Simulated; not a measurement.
# TlI (Pm-3m): notebook

The runs below take TlI through single point, with HSE06 form with a typed share of exact exchange.

All numbers are computed with an electronic-structure code; they aren't measurements. Logs are shortened: lines on timing, memory, paths and dates and some standing lists are left out, and cuts for length are marked.

### 1 The structure

Symmetry: Pm-3m, No. 221, cubic system. The conventional cell has a = 4.198 Å, b = 4.198 Å, c = 4.198 Å, α = 90.00°, β = 90.00°, γ = 90.00°. Tl (site symmetry m-3m) has 8 I at 3.64 Å as nearest neighbours. Around I (site symmetry m-3m) lie 8 Tl at 3.64 Å.

### 2 Single point, HSE06 form with a typed share of exact exchange

File input:

```
crystal:
  lattice:
    - [4.198, 0.0, 0.0]
    - [0.0, 4.198, 0.0]
    - [0.0, 0.0, 4.198]
  atoms:
    - { symbol: Tl, position: [0.0, 0.0, 0.0] }
    - { symbol: I, position: [0.5, 0.5, 0.5] }
hamiltonian:
  xc: { exchange: pbe, correlation: pbe, exx: { coeff: 0.05, omega: 0.2 } }
  pseudopotentials: { kind: paw }
kpoints:
  mp_grid: { grid: [3, 3, 3] }
scf:
  occupations: { method: fermi_dirac, width: 0.05 }
output:
  forces: true
  stress: true
  eigenvalues: true
  write_density: true
  write_potential: true
  elf: true
  volumetric_format: npy
```

Potentials or basis: built-in PAW.

The log of the run:

```text
Warning: output.stress: scf.convergence.dr2_threshold = 1e-7 eV (the SCF's general default) is looser than the 2e-10 eV advised for a printed stress (1e-10 eV for each atom of the cell: 2). What an SCF threshold leaves in a stress goes as its square root, and in the free energy as the threshold itself, and one threshold admits the most on a small cell: of the crystals measured, under no hybrid functional and no lock of the moments, on runs that ended without the residual-converged pass, on stresses that held no estimate of that error, the worst erred by over 100 MPa in a component at 1e-7 eV an atom and by under 5 at 1e-10. Set scf.convergence.dr2_threshold to 2e-10 eV or tighter. The threshold is an SCF's pass mark: one that does not reach it within its budget of iterations ends unconverged, or closes short of it on a stop that the run arms, and scf.convergence.dr2_threshold's page says what that costs each kind of run
Warning: output.stress: scf.exx.energy_threshold = 1e-6 eV is looser than the 2e-8 eV advised for a stress under a hybrid functional (1e-8 eV for each atom of the cell: 2). Every SCF of the exchange loop can meet its threshold on dr2 while the loop round them stops early: no threshold on dr2 bounds what that leaves in the stress. Set scf.exx.energy_threshold to 2e-8 eV or tighter. The threshold is the loop's pass mark: a loop that does not reach it within its budget of cycles ends unconverged, and scf.exx.energy_threshold's page has the law
GPUs: using 1 of 1 available (devices: 1).
Engine: dft, x86_64-unknown-linux-gnu
Pseudopotentials: kind: paw
Pseudopotential: Tl, paw, valence charge 13, recommended cutoff 420 eV (normal), Tl.paw
Pseudopotential: I, paw, valence charge 17, recommended cutoff 420 eV (normal), I.paw
Functional definition: unnamed
  parameter a_1 = 0.05
  parameter omega_1 = 0.2/angstrom
  exchange = pbe_x + (-a_1)*pbe_x_sr(omega_1) + a_1*exact_x_sr(omega_1)
  correlation = pbe_c
device memory: the entry about to start is reckoned to put 0.7 GiB on a device that reports 77.6 GiB free (of which the cap on the GPU budget leaves the run 18.0 GiB)
GPU FFT provider: cuFFT
GPU libraries: cuBLAS 13.8.2, cuFFT 12.4.0, cuSOLVER 12.3.4
Crystal: 2 atoms, lattice volume = 73.982 Å³
Basis set: ecut = 420 eV, 1419 PW (Γ), exchange–correlation on 60×60×60 points (8 copies of the dense FFT grid, shifted against one another)
Bands: 19, of which v1, the nominal top of the filled ones, is band 15 counted from 1 (14 counted from 0)
Symmetry: 48 space group operations
Space group: Pm-3m (ITA 221), of the structure as read, at distance tolerance 4.2e-5 Å
k-points: 4 of 27
Non-local potential: Tl, projectors of the file, l = 0: 2, l = 1: 2, l = 2: 2, l = 3: 1
Non-local potential: I, projectors of the file, l = 0: 2, l = 1: 2, l = 2: 2, l = 3: 2
PAW form: soft (Blöchl's): semilocal exchange-correlation on the pseudo side does not see the compensation charge
PAW frozen core: Tl, regenerated for the run's functional, and the local potential with it (the file was generated under x = pbe(κ = 0.804, μ = 0.2195149727645171), c = pbe(β = 0.06672455060314922))
PAW frozen core: I, regenerated for the run's functional, and the local potential with it (the file was generated under x = pbe(κ = 0.804, μ = 0.2195149727645171), c = pbe(β = 0.06672455060314922))
PAW one-centre angular grid: Tl, 590 points (default); XC on 64 Gauss nodes
PAW one-centre angular grid: I, 590 points (default); XC on 96 Gauss nodes
Initial density: superposition of atomic densities (neutral atoms: chi_scale 0, normalization atom), corrected by the library's trained network
Initial wavefunctions: pseudopotential atomic-orbital guess
GPU buffer pool allocated for 27000 grid points (all kernels)
GPU transforms: local potential and band sums: pruned to the plane-wave sphere, on 30×30×30
Functional: x = pbe(κ = 0.804, μ = 0.2195149727645171), c = pbe(β = 0.06672455060314922), warm-up for x = pbe(κ = 0.804, μ = 0.2195149727645171) + 0.05 (exact − pbe) at short range (hse, ω = 0.2 Å⁻¹), c = pbe(β = 0.06672455060314922)
SCF iter   1: F=—  HF=-18958.278399 eV  |F-HF|=—  |Δ(HF+E_count)|=         —  Δρ=5.96e-4  dr2=3.11e-4  ethr=1.77e-3  ⟨swp⟩=2.0  Hψ=450  notcnv=0
preconditioner: auto → none  [insulator: Δε(μ)=3.117 eV  Ē_g=12.252 eV  σ=0.050 eV  W_gap=1.00  n_scr=18 (ndim 8)  ℏωp=19.3 eV  f_vac=0.000  D(μ)=0.00/eV (n_scr^D=0)]
SCF iter   2: F=-18958.278635 eV  HF=-18958.278576 eV  |F-HF|=5.88e-5  |Δ(HF+E_count)|=   1.77e-4  Δρ=2.81e-4  dr2=4.12e-5  ethr=1.04e-6  ⟨swp⟩=5.5  Hψ=202  notcnv=0
SCF 1 stopped early in 2 iterations: F = -18958.278635 eV  dr2 = 4.12e-5
device memory: the entry about to start is reckoned to put 1.3 GiB on a device that reports 77.0 GiB free (of which the cap on the GPU budget leaves the run 18.0 GiB)
GPU FFT provider: cuFFT
GPU libraries: cuBLAS 13.8.2, cuFFT 12.4.0, cuSOLVER 12.3.4
Initial density: handed on by an earlier stage of this run
Initial wavefunctions: those handed on with the density
GPU buffer pool allocated for 27000 grid points (all kernels)
GPU transforms: local potential and band sums: pruned to the plane-wave sphere, on 30×30×30
Functional: x = pbe(κ = 0.804, μ = 0.2195149727645171) + 0.05 (exact − pbe) at short range (hse, ω = 0.2 Å⁻¹), c = pbe(β = 0.06672455060314922)
Exchange kernel: α = 0.0500, screened, ω = 0.2000 Å⁻¹, Wigner–Seitz truncation, v(0) = 1061.1281 eV·Å³, q-mesh 3×3×3, nearest image of the exchange supercell L = 12.59 Å, pair-density grid 20×20×20, without the augmentation charges, whose exchange is taken in its separable form by FFT convolution over the k-point mesh (sized by the pseudopotential files, 30×30×30 at the most), smooth part of the exact exchange by density-matrix convolution in up to 897.5 MiB of GPU memory as planned if the GPU has room (build and FFT work areas not counted)
Frozen-core exchange: fock
SCF iter   1: F=—  HF=-18959.914460 eV  |F-HF|=—  |Δ(HF+E_count)|=         —  Δρ=9.02e-4  dr2=8.07e-4  ethr=1.37e-6  ⟨swp⟩=5.0  Hψ=317  notcnv=0
preconditioner: auto → none  [insulator: Δε(μ)=3.307 eV  Ē_g=12.591 eV  σ=0.050 eV  W_gap=1.00  n_scr=18 (ndim 8)  ℏωp=19.3 eV  f_vac=0.000  D(μ)=0.00/eV (n_scr^D=0)]
iter 2 solved again at ethr=1.21e-7 eV; its pass at ethr=1.37e-6 eV (dr2=3.62e-5 eV) is discarded
SCF iter   2: F=—  HF=-18959.914266 eV  |F-HF|=—  |Δ(HF+E_count)|=   1.94e-4  Δρ=2.48e-4  dr2=3.75e-5  ethr=1.21e-7  ⟨swp⟩=2.5  Hψ=314  notcnv=0
SCF iter   3: F=—  HF=-18959.914328 eV  |F-HF|=—  |Δ(HF+E_count)|=   6.20e-5  Δρ=9.57e-5  dr2=6.39e-6  ethr=1.21e-7  ⟨swp⟩=3.2  Hψ=145  notcnv=0
SCF iter   4: F=—  HF=-18959.914331 eV  |F-HF|=—  |Δ(HF+E_count)|=   3.49e-6  Δρ=3.66e-5  dr2=6.46e-7  ethr=2.12e-8  ⟨swp⟩=3.0  Hψ=148  notcnv=0
SCF iter   5: F=-18959.914332 eV  HF=-18959.914332 eV  |F-HF|=7.97e-9  |Δ(HF+E_count)|=   9.67e-7  Δρ=4.76e-6  dr2=4.62e-8  ethr=2.04e-9  ⟨swp⟩=3.5  Hψ=195  notcnv=0
SCF 2 converged in 5 iterations: F = -18959.914332 eV  dr2 = 4.62e-8
hybrid outer 1: dexx = +4.602e-5 eV, tail = 5.14e-8 eV
GPU FFT provider: cuFFT
GPU libraries: cuBLAS 13.8.2, cuFFT 12.4.0, cuSOLVER 12.3.4
GPU buffer pool allocated for 27000 grid points (all kernels)
GPU transforms: local potential and band sums: pruned to the plane-wave sphere, on 30×30×30
Exchange kernel: α = 0.0500, screened, ω = 0.2000 Å⁻¹, Wigner–Seitz truncation, v(0) = 1061.1281 eV·Å³, q-mesh 3×3×3, nearest image of the exchange supercell L = 12.59 Å, pair-density grid 20×20×20, without the augmentation charges, whose exchange is taken in its separable form by FFT convolution over the k-point mesh (sized by the pseudopotential files, 30×30×30 at the most), smooth part of the exact exchange by density-matrix convolution in up to 897.5 MiB of GPU memory as planned if the GPU has room (build and FFT work areas not counted)
Frozen-core exchange: fock
SCF iter   1: F=—  HF=-18959.914331 eV  |F-HF|=—  |Δ(HF+E_count)|=         —  Δρ=5.82e-6  dr2=2.05e-8  ethr=8.56e-10  ⟨swp⟩=5.5  Hψ=190  notcnv=0
preconditioner: auto → none  [insulator: Δε(μ)=3.292 eV  Ē_g=12.581 eV  σ=0.050 eV  W_gap=1.00  n_scr=18 (ndim 8)  ℏωp=19.3 eV  f_vac=0.000  D(μ)=0.00/eV (n_scr^D=0)]
SCF iter   2: F=-18959.914331 eV  HF=-18959.914331 eV  |F-HF|=1.82e-11  |Δ(HF+E_count)|=   4.73e-9  Δρ=1.54e-6  dr2=1.05e-9  ethr=6.85e-11  ⟨swp⟩=3.5  Hψ=171  notcnv=0
SCF 3 converged in 2 iterations: F = -18959.914331 eV  dr2 = 1.05e-9
  Residual-converged pass: ⟨swp⟩=3.2  Hψ=177  notcnv=0  max |occ|·‖R‖ = 1.8e-6 eV (tolerance 2.4e-6 eV)  dr2=1.06e-9  dr2_onsite=8.58e-10  max |Δocc| = 9.8e-24
hybrid outer 2: dexx = +1.613e-10 eV, tail = 3.83e-9 eV, Δε = 2.61e-4 eV (about 7.99e-5 eV left of the loop's levels)
hybrid SCF converged: 2 outer / 7 inner (+2 warm-up), last move |dexx| = 1.61e-10 eV, tail = 3.83e-9 eV
Stability not checked: this state was not tested for a lower state beside it, because the functional holds exact exchange (a hybrid, or Hartree-Fock), whose exchange loop this test does not read (fock_operator; see scf.lower_state_search)
Free energy (F): -18959.914331 eV
Frozen-core exchange: fock
Harris-Foulkes:  -18959.914331 eV  (|F-HF|=1.82e-11)
Internal energy: -18959.914331 eV  (E = F + TS)
E sigma→0 (E₀):  -18959.914331 eV
Fermi energy:    7.402149 eV
--- Per-component energies (eV) ---
  E_band       = -403.378315
  E_kinetic    = 520.630785
  E_local      = -2880.893573  (includes V_loc(G=0)·N_el)
  E_nonlocal   = 226.723590
  E_hartree    = 1349.420683
  E_xc         = -344.663903
  E_vxc        = -259.866865  (∫ρ·V_xc dr)
  E_exx        = -15.665325  (= α·E_x^exact, valence–valence)
  E_paw        = -14978.893372  (= ΣΔE_a)
  E_vpaw       = -677.483393  (= ΣTr[D̂ρ^β])
  E_aug_tail   = 0.000030  (compensation charges beyond the density's cutoff)
  E_ewald      = -2836.603149
  E_core_change = 0.029904  (= ΣΔE_core)
  E_smearing   = -0.000000  (= −TS)
  E_closure    = 0.000000  (closes the sum)
  Σ components = -18959.914331   (vs F -18959.914331, Δ=0.00e0)
--- Forces (eV/Å), atoms counted from 1 ---
  atom   1  Tl     0.00000000    -0.00000000     0.00000000
  atom   2  I      0.00000000     0.00000000     0.00000000
  max |Σ_I F_I| component: 4.34e-29 eV/Å
--- Stress (GPa, compression-positive) ---
        1.134150       0.000000      -0.000000
        0.000000       1.134150       0.000000
       -0.000000       0.000000       1.134150
  P = ⅓ Tr σ = 1.1341 GPa (11.341 kbar)
--- Band table (eV) ---
  k-point 0: bands = ["-38.0496", "-38.0496", "-38.0493", "-38.0493", "-38.0493", "-5.8601", "-4.4608", "-4.4608", "-4.3550", "-4.3550", "-4.3550", "1.6342", "5.1059", "5.1059", "5.1059", "12.0760", "12.0760", "12.8169", "12.8169"]
  k-point 1: bands = ["-38.0496", "-38.0494", "-38.0494", "-38.0493", "-38.0491", "-5.5936", "-4.4562", "-4.3978", "-4.3844", "-4.3844", "-4.3526", "0.7411", "5.5479", "5.5479", "5.6277", "9.1714", "11.4481", "11.4481", "12.6770"]
  k-point 2: bands = ["-38.0495", "-38.0494", "-38.0494", "-38.0493", "-38.0489", "-5.4861", "-4.4246", "-4.3789", "-4.3756", "-4.3556", "-4.2814", "1.1809", "3.6312", "5.0277", "5.7632", "9.7612", "11.3044", "11.7966", "13.9839"]
  k-point 3: bands = ["-38.0495", "-38.0495", "-38.0495", "-38.0489", "-38.0489", "-5.3113", "-4.4159", "-4.4159", "-4.3525", "-4.3525", "-4.2826", "1.7563", "4.2839", "4.2839", "4.6763", "9.0550", "9.0550", "10.5805", "15.6535"]
```

It took 4.9 s on 1 × NVIDIA H100 80GB HBM3 with 2 threads of AMD EPYC 7R13 (Zen 3), shared host; peak memory 1.6 GiB.

Results:

* Free energy: -18959.9143 eV
* Pressure: 1.1 GPa
* Band gap on the k mesh: 3.29 eV, indirect (least direct gap 3.54 eV)

Caveat: the k mesh is coarse (spacing up to 0.50 Å⁻¹), so the values aren't converged, least of all with exact exchange; odd divisions of the mesh miss points on the zone boundary, where band edges often lie, so the gap on the mesh can be too wide; spin-orbit coupling is left out, which as a rule narrows the gap of such compounds by several tenths of an eV; the PAW data sets come from PBE, with cores solved anew for the run's functional, which leaves a small shift of forces and pressure; the thresholds are loose for stress.

### 3 Single point, HSE06 form with a typed share of exact exchange

Edit input of step 2 so:

```diff
@@ -9,3 +9,3 @@
 hamiltonian:
-  xc: { exchange: pbe, correlation: pbe, exx: { coeff: 0.05, omega: 0.2 } }
+  xc: { exchange: pbe, correlation: pbe, exx: { coeff: 0.1, omega: 0.2 } }
   pseudopotentials: { kind: paw }
@@ -19,5 +19 @@
   eigenvalues: true
-  write_density: true
-  write_potential: true
-  elf: true
-  volumetric_format: npy
```

Potentials or basis: built-in PAW.

Run time: 4.5 s. Hardware: 1 × NVIDIA H100 80GB HBM3 with 2 threads of AMD EPYC 7R13 (Zen 3), shared host; peak memory 1.6 GiB.

It converged, with:

- Free energy: -18961.5555 eV
- Pressure: 1.1 GPa
- Band gap on the k mesh: 3.46 eV, indirect (least direct gap 3.68 eV)

Levels at points of the mesh, in eV from the valence-band top:
| k point | band 11 | band 12 | band 13 | band 14 | band 15 | band 16 | band 17 | band 18 | band 19 |
| --- | --- | --- | --- | --- | --- | --- | --- | --- | --- |
| (0.00, 0.00, 0.00) | -10.37 | -4.13 | -0.67 | -0.67 | -0.67 | 6.49 | 6.49 | 7.29 | 7.29 |

Caveat: the k mesh is coarse (spacing up to 0.50 Å⁻¹), so the values aren't converged, least of all with exact exchange; odd divisions of the mesh miss points on the zone boundary, where band edges often lie, so the gap on the mesh can be too wide; spin-orbit coupling is left out, which as a rule narrows the gap of such compounds by several tenths of an eV; the PAW data sets come from PBE, with cores solved anew for the run's functional, which leaves a small shift of forces and pressure; the thresholds are loose for stress. A k mesh can miss the band edges.

### 4 Single point, HSE06 form with a typed share of exact exchange

Edit input of step 3 so:

```diff
@@ -9,3 +9,3 @@
 hamiltonian:
-  xc: { exchange: pbe, correlation: pbe, exx: { coeff: 0.1, omega: 0.2 } }
+  xc: { exchange: pbe, correlation: pbe, exx: { coeff: 0.15, omega: 0.2 } }
   pseudopotentials: { kind: paw }
@@ -19 +19,5 @@
   eigenvalues: true
+  write_density: true
+  write_potential: true
+  elf: true
+  volumetric_format: npy
```

Run time: 5 s. Hardware: 1 × NVIDIA H100 80GB HBM3 with 2 threads of AMD EPYC 7R13 (Zen 3), shared host; peak memory 1.6 GiB.

The run converged. Its results:

| Quantity | Value |
| --- | --- |
| Free energy | -18963.2019 eV |
| Pressure | 1.0 GPa |
| Band gap on the k mesh | 3.63 eV, indirect (least direct gap 3.82 eV) |

Levels at points of the mesh, in eV from the valence-band top:
```
           k point  band 12  band 13  band 14  band 15  band 16  band 17  band 18  band 19
(0.00, 0.00, 0.00)    -4.13    -0.68    -0.68    -0.68     6.68     6.68     7.52     7.52
```

Caveat: the k mesh is coarse (spacing up to 0.50 Å⁻¹), so the values aren't converged, least of all with exact exchange; odd divisions of the mesh miss points on the zone boundary, where band edges often lie, so the gap on the mesh can be too wide; spin-orbit coupling is left out, which as a rule narrows the gap of such compounds by several tenths of an eV; the PAW data sets come from PBE, with cores solved anew for the run's functional, which leaves a small shift of forces and pressure; the thresholds are loose for stress. A k mesh can miss the band edges.

(Part 1 of 2 ends here.)
